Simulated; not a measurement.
## Co3W (P6_3/mmc) at 3 levels of theory

One geometry, relaxed with PBE; plane waves with PAW potentials, scalar-relativistic. Collinear spin, ending at 1.8 μB a primitive cell. Gaps are the least over mesh and band path; pressure is positive in compression.

```cif
data_structure
_symmetry_space_group_name_H-M 'P6_3/mmc'
_symmetry_Int_Tables_number 194
_cell_length_a 5.1087
_cell_length_b 5.1087
_cell_length_c 4.0958
_cell_angle_alpha 90.000
_cell_angle_beta 90.000
_cell_angle_gamma 120.000
_cell_volume 92.57
loop_
_atom_site_label
_atom_site_type_symbol
_atom_site_symmetry_multiplicity
_atom_site_Wyckoff_symbol
_atom_site_fract_x
_atom_site_fract_y
_atom_site_fract_z
_atom_site_occupancy
Co1 Co 6 h 0.83785 0.67571 0.25000 1
W1 W 2 c 0.33333 0.66667 0.25000 1
```

```csv
level,cutoff (eV),k mesh,gap (eV),pressure (GPa),largest moment (μB)
PBE,420,12×12×10,0,0.0,0.39
```

What comes out on the same cell with r2SCAN, PBEsol?

```tsv
level	cutoff (eV)	k mesh	gap (eV)	pressure (GPa)	largest moment (μB)
r2SCAN	500	12×12×10	0	-5.4	0.77
PBEsol	420	12×12×10	0	-10.5	0.37
```

The state reached may not be the lowest one. Spin-orbit coupling matters for the bands of heavy elements and is left out.

It was relaxed from a cell as deposited in COD.

Cost: 4 of the runs behind this (inputs of 8 atoms) took 8.6 to 21 min of wall time each, on one thread of Arm Neoverse V1. Of these: PBE cell relaxation, 8.7 min; PBEsol single point, 9.5 min; r2SCAN single point, 21 min. The times give a sense of scale, and aren't a controlled comparison. The hosts were shared, and the program was a development build.
